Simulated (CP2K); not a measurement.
# NaI (Fm-3m) in CP2K: further runs

The runs below take NaI through band structure, with PBEsol, r2SCAN, TB-mBJ.

All numbers are computed with CP2K 2026.2; they aren't measurements. Logs are shortened: lines on timing, memory, paths and dates and some standing lists are left out, and cuts for length are marked.

### 1 Starting point

Symmetry: Fm-3m, No. 225, cubic system. Conventional cell: a = 6.473 Å, b = 6.473 Å, c = 6.473 Å, α = 90.00°, β = 90.00°, γ = 90.00°. Around I (site symmetry m-3m) lie 6 Na at 3.24 Å. Na (site symmetry m-3m) is surrounded by 6 I at 3.24 Å.

### 2 Band structure, PBEsol

nai_bands.inp

```
&GLOBAL
  PROJECT nai_bands
  RUN_TYPE ENERGY_FORCE
  PRINT_LEVEL LOW
&END GLOBAL
&FORCE_EVAL
  METHOD QS
  STRESS_TENSOR ANALYTICAL
  &DFT
    BASIS_SET_FILE_NAME BASIS_MOLOPT_UZH
    POTENTIAL_FILE_NAME POTENTIAL_UZH
    &MGRID
      CUTOFF 1350
      REL_CUTOFF 60
      NGRIDS 5
    &END MGRID
    &QS
      METHOD GPW
      EPS_DEFAULT 1.0E-9
    &END QS
    &KPOINTS
      SCHEME MONKHORST-PACK 7 7 7
      GAMMA_CENTERED T
      SYMMETRY T
      SYMMETRY_BACKEND SPGLIB
    &END KPOINTS
    &SCF
      SCF_GUESS ATOMIC
      EPS_SCF 1.0E-6
      MAX_SCF 100
      ADDED_MOS 10
      CHOLESKY OFF
      EPS_EIGVAL 1.0E-7
      &DIAGONALIZATION ON
        ALGORITHM STANDARD
      &END DIAGONALIZATION
      &MIXING ON
        METHOD BROYDEN_MIXING
        ALPHA 0.4
        BETA 1.5
        NBUFFER 8
      &END MIXING
      &SMEAR ON
        METHOD FERMI_DIRAC
        ELECTRONIC_TEMPERATURE [K] 580.226
      &END SMEAR
    &END SCF
    &XC
      &XC_FUNCTIONAL
        &GGA_X_PBE_SOL
        &END GGA_X_PBE_SOL
        &GGA_C_PBE_SOL
        &END GGA_C_PBE_SOL
      &END XC_FUNCTIONAL
    &END XC
    &PRINT
      &KPOINTS ON
      &END KPOINTS
      &MULLIKEN ON
      &END MULLIKEN
      &MO ON
        ENERGIES T
        OCCUPATION_NUMBERS T
        &EACH
          QS_SCF 0
        &END EACH
        ADD_LAST NUMERIC
      &END MO
      &BAND_STRUCTURE
        FILE_NAME bands.bs
        ADDED_MOS 4
        &KPOINT_SET
          UNITS B_VECTOR
          NPOINTS 10
          SPECIAL_POINT GAMMA 0.00000000 0.00000000 0.00000000
          SPECIAL_POINT X 0.50000000 0.00000000 0.50000000
          SPECIAL_POINT W 0.50000000 0.25000000 0.75000000
          SPECIAL_POINT K 0.37500000 0.37500000 0.75000000
          SPECIAL_POINT GAMMA 0.00000000 0.00000000 0.00000000
          SPECIAL_POINT L 0.50000000 0.50000000 0.50000000
          SPECIAL_POINT U 0.62500000 0.25000000 0.62500000
          SPECIAL_POINT W 0.50000000 0.25000000 0.75000000
          SPECIAL_POINT L 0.50000000 0.50000000 0.50000000
          SPECIAL_POINT K 0.37500000 0.37500000 0.75000000
        &END KPOINT_SET
        &KPOINT_SET
          UNITS B_VECTOR
          NPOINTS 10
          SPECIAL_POINT U 0.62500000 0.25000000 0.62500000
          SPECIAL_POINT X 0.50000000 0.00000000 0.50000000
        &END KPOINT_SET
      &END BAND_STRUCTURE
    &END PRINT
  &END DFT
  &SUBSYS
    &CELL
      A 4.5769607733 0.0000000000 0.0000000000
      B 2.2884803866 3.9637643018 0.0000000000
      C 2.2884803866 1.3212547673 3.7370728224
      PERIODIC XYZ
    &END CELL
    &COORD
      SCALED
      I   0.5000000000 0.5000000000 0.5000000000
      Na  0.0000000000 0.0000000000 0.0000000000
    &END COORD
    &KIND I
      BASIS_SET TZVP-MOLOPT-PBE-GTH-q7
      POTENTIAL GTH-PBE-q7
    &END KIND
    &KIND Na
      BASIS_SET TZVP-MOLOPT-PBE-GTH-q9
      POTENTIAL GTH-PBE-q9
    &END KIND
    &PRINT
      &ATOMIC_COORDINATES ON
      &END ATOMIC_COORDINATES
      &CELL ON
      &END CELL
      &SYMMETRY ON
      &END SYMMETRY
    &END PRINT
  &END SUBSYS
  &PRINT
    &FORCES ON
    &END FORCES
    &STRESS_TENSOR ON
    &END STRESS_TENSOR
  &END PRINT
&END FORCE_EVAL
```

Potentials or basis: POTENTIAL_UZH I GTH-PBE-q7, Na GTH-PBE-q9; TZVP-MOLOPT-PBE-GTH basis.

Run with:

```
$ OMP_NUM_THREADS=2 cp2k.psmp -i nai_bands.inp -o nai_bands.out
```

nai_bands.out:

```text

 CP2K| version string:                                       CP2K version 2026.2
 CP2K| Input file name                                             nai_bands.inp

 GLOBAL| Force Environment number                                              1
 GLOBAL| Basis set file name                                    BASIS_MOLOPT_UZH
 GLOBAL| Potential file name                                       POTENTIAL_UZH
 GLOBAL| MM Potential file name                                     MM_POTENTIAL
 GLOBAL| Coordinate file name                                      __STD_INPUT__
 GLOBAL| Method name                                                        CP2K
 GLOBAL| Project name                                                  nai_bands
 GLOBAL| Run type                                                   ENERGY_FORCE
 GLOBAL| FFT library                                                       FFTW3
[... 5 lines left out ...]
 GLOBAL| Global print level                                                  LOW
 GLOBAL| Total number of message passing processes                             1
 GLOBAL| Number of threads for this process                                    2
 GLOBAL| CPU model name                                                  UNKNOWN

 CELL| Volume [angstrom^3]:                                            67.797952
 CELL| Vector a [angstrom]:       4.577     0.000     0.000   |a| =     4.576961
 CELL| Vector b [angstrom]:       2.288     3.964     0.000   |b| =     4.576961
 CELL| Vector c [angstrom]:       2.288     1.321     3.737   |c| =     4.576961
 CELL| Angle (b,c), alpha [degree]:                                    60.000000
 CELL| Angle (a,c), beta  [degree]:                                    60.000000
 CELL| Angle (a,b), gamma [degree]:                                    60.000000
 CELL| Numerically orthorhombic:                                              NO
 CELL| Periodicity                                                           XYZ

 CELL_REF| Volume [angstrom^3]:                                        67.797952
 CELL_REF| Vector a [angstrom     4.577     0.000     0.000   |a| =     4.576961
 CELL_REF| Vector b [angstrom     2.288     3.964     0.000   |b| =     4.576961
 CELL_REF| Vector c [angstrom     2.288     1.321     3.737   |c| =     4.576961
 CELL_REF| Angle (b,c), alpha [degree]:                                60.000000
 CELL_REF| Angle (a,c), beta  [degree]:                                60.000000
 CELL_REF| Angle (a,b), gamma [degree]:                                60.000000
 CELL_REF| Numerically orthorhombic:                                          NO
 CELL_REF| Periodicity                                                       XYZ
[... 10 lines left out ...]

  Total number of            - Atomic kinds:                                   2
                             - Atoms:                                          2
                             - Shell sets:                                     2
                             - Shells:                                        13
                             - Primitive Cartesian functions:                 11
                             - Cartesian basis functions:                     28
                             - Spherical basis functions:                     27

  Maximum angular momentum of- Orbital basis functions:                        2
                             - Local part of the GTH pseudopotential:          2
                             - Non-local part of the GTH pseudopotential:      4

 MODULE QUICKSTEP: ATOMIC COORDINATES IN ANGSTROM

   Atom Kind Element         X             Y             Z       Z(eff)     Mass
      1    1 I    53      4.576961      2.642510      1.868536   7.0000 126.9045
      2    2 Na   11      0.000000      0.000000      0.000000   9.0000  22.9898

 Crystal Symmetry Information
       International Symbol:                                               Fm-3m
       Point Group Symbol:                                                  m-3m
[... 31 lines left out ...]
  Exchange-correlation energy:                                 -9.37477331498004
  Electronic entropic energy:                                  -0.00000000000000
  Fermi energy:                                                 0.09923078291468

  Total energy:                                               -59.32621719063061
  Total energy (extrapolated to T->0):                        -59.32621719063061

 MO| EIGENVALUES AND OCCUPATION NUMBERS FOR K POINT 1
 MO|
 MO|  Index      Eigenvalue [a.u.]        Eigenvalue [eV]             Occupation
 MO|      1              -1.822543             -49.593927               2.000000
 MO|      2              -0.790718             -21.516517               2.000000
 MO|      3              -0.790541             -21.511728               2.000000
 MO|      4              -0.790541             -21.511727               2.000000
 MO|      5              -0.362864              -9.874042               2.000000
 MO|      6              -0.051255              -1.394731               2.000000
[... 335 lines left out ...]
 MO|     17               0.719563              19.580314               0.000000
 MO|     18               0.719565              19.580351               0.000000
 MO| Sum:                                                              16.000000
 MO| E(Fermi):            0.099231 a.u.          2.700207 eV
 MO| Band gap:            0.190219 a.u.          5.176122 eV

 [... the levels of further k-points ...]

 !-----------------------------------------------------------------------------!
                     Mulliken Population Analysis

 #  Atom  Element  Kind  Atomic population                           Net charge
       1     I        1          7.576952                             -0.576952
       2     Na       2          8.423048                              0.576952
 # Total charge                             16.000000                  0.000000

 !-----------------------------------------------------------------------------!

 KPOINTS| Band Structure Calculation
 KPOINTS| Number of k-point sets                                               2
 KPOINTS| Number of added MOs/bands                                            4
 KPOINTS| Number of k-points in set    1                                      91
 KPOINTS| In units of b-vector [2pi/Bohr]
 KPOINTS| Special point     1       GAMMA     0.000000     0.000000     0.000000
 KPOINTS| Special point     2           X     0.500000     0.000000     0.500000
 KPOINTS| Special point     3           W     0.500000     0.250000     0.750000
 KPOINTS| Special point     4           K     0.375000     0.375000     0.750000
 KPOINTS| Special point     5       GAMMA     0.000000     0.000000     0.000000
 KPOINTS| Special point     6           L     0.500000     0.500000     0.500000
 KPOINTS| Special point     7           U     0.625000     0.250000     0.625000
 KPOINTS| Special point     8           W     0.500000     0.250000     0.750000
 KPOINTS| Special point     9           L     0.500000     0.500000     0.500000
 KPOINTS| Special point    10           K     0.375000     0.375000     0.750000
 KPOINTS| Number of k-points in set    2                                      11
 KPOINTS| In units of b-vector [2pi/Bohr]
 KPOINTS| Special point     1           U     0.625000     0.250000     0.625000
 KPOINTS| Special point     2           X     0.500000     0.000000     0.500000

 ENERGY| Total FORCE_EVAL ( QS ) energy [hartree]            -59.326217497048859

 FORCES| Atomic forces [hartree/bohr]
 FORCES|   Atom     x               y               z               |f|
 FORCES|      1 -5.38085682E-13 -1.37381509E-14  7.88817886E-15   5.38318829E-13
 FORCES|      2 -7.84564257E-15 -1.64369296E-14 -1.54313495E-14   2.38716005E-14
 FORCES| Sum    -5.45931325E-13 -3.01750805E-14 -7.54317064E-15
 FORCES| Total atomic force                                       5.46816648E-13

 STRESS| Analytical stress tensor [bar]
 STRESS|                        x                   y                   z
 STRESS|      x       -9.22198537255E+02   2.11521268257E+00   1.48941101962E+00
 STRESS|      y        2.11521268257E+00  -9.24542881068E+02   9.17247836671E-01
 STRESS|      z        1.48941101962E+00   9.17247836671E-01  -9.25183988834E+02
 STRESS| 1/3 Trace                                            -9.23975135719E+02
 STRESS| Determinant                                          -7.88816084705E+08

 STRESS| Eigenvectors and eigenvalues of the analytical stress tensor [bar]
 STRESS|                        1                   2                   3
 STRESS| Eigenvalues  -9.25835578682E+02  -9.25766652437E+02  -9.20323176038E+02
 STRESS|      x           0.050397792171     -0.584759147980      0.809639920828
 STRESS|      y          -0.631486001235      0.609394592835      0.479440987472
 STRESS|      z           0.773747693236      0.535439043289      0.338555074003
```

It took 15 s on 2 threads of Arm Neoverse V2, shared host; peak memory 0.99 GiB.

What came out:

```yaml
Free_energy: -1614.3485 eV
Pressure: -0.1 GPa
Band_gap_on_the_k_mesh: 3.44 eV, direct
Band_gap_along_the_path: 3.44 eV, direct
Mulliken_charges: I -0.58; Na +0.58 e
```

Levels at the corners of the path, in eV from the valence-band top:
| point | band 4 | band 5 | band 6 | band 7 | band 8 | band 9 | band 10 | band 11 | band 12 | band 13 |
| --- | --- | --- | --- | --- | --- | --- | --- | --- | --- | --- |
| Γ | -22.28 | -10.96 | 0.00 | 0.00 | 0.00 | 3.44 | 12.47 | 12.47 | 12.47 | 12.54 |
| X | -22.29 | -10.54 | -1.97 | -0.77 | -0.77 | 4.42 | 9.97 | 10.87 | 11.82 | 11.82 |
| W | -22.29 | -10.54 | -1.46 | -1.46 | -0.96 | 5.89 | 8.14 | 8.77 | 8.77 | 14.86 |
| K | -22.28 | -10.55 | -1.70 | -1.39 | -0.61 | 5.33 | 8.00 | 9.20 | 9.75 | 13.76 |
| Γ | -22.28 | -10.96 | 0.00 | 0.00 | 0.00 | 3.44 | 12.47 | 12.47 | 12.47 | 12.54 |
| L | -22.28 | -10.63 | -2.25 | -0.27 | -0.27 | 5.08 | 7.88 | 7.88 | 8.85 | 14.74 |
| U | -22.28 | -10.55 | -1.70 | -1.39 | -0.61 | 5.33 | 8.00 | 9.20 | 9.75 | 13.76 |
| W | -22.29 | -10.54 | -1.46 | -1.46 | -0.96 | 5.89 | 8.14 | 8.77 | 8.77 | 14.86 |
| L | -22.28 | -10.63 | -2.25 | -0.27 | -0.27 | 5.08 | 7.88 | 7.88 | 8.85 | 14.74 |
| K | -22.28 | -10.55 | -1.70 | -1.39 | -0.61 | 5.33 | 8.00 | 9.20 | 9.75 | 13.76 |
| U | -22.28 | -10.55 | -1.70 | -1.39 | -0.61 | 5.33 | 8.00 | 9.20 | 9.75 | 13.76 |
| X | -22.29 | -10.54 | -1.97 | -0.77 | -0.77 | 4.42 | 9.97 | 10.87 | 11.82 | 11.82 |

Caveat: Mulliken charges move with the basis; the potentials were made for another functional, which shifts forces and pressure; spin-orbit coupling is left out, which moves the levels of the heavy elements; the basis of atomic orbitals isn't converged, which shifts pressures, moduli and gaps. Expect the measured gap to be larger: semilocal functionals such as PBEsol lack the derivative discontinuity.

[end of part 1 of 2]
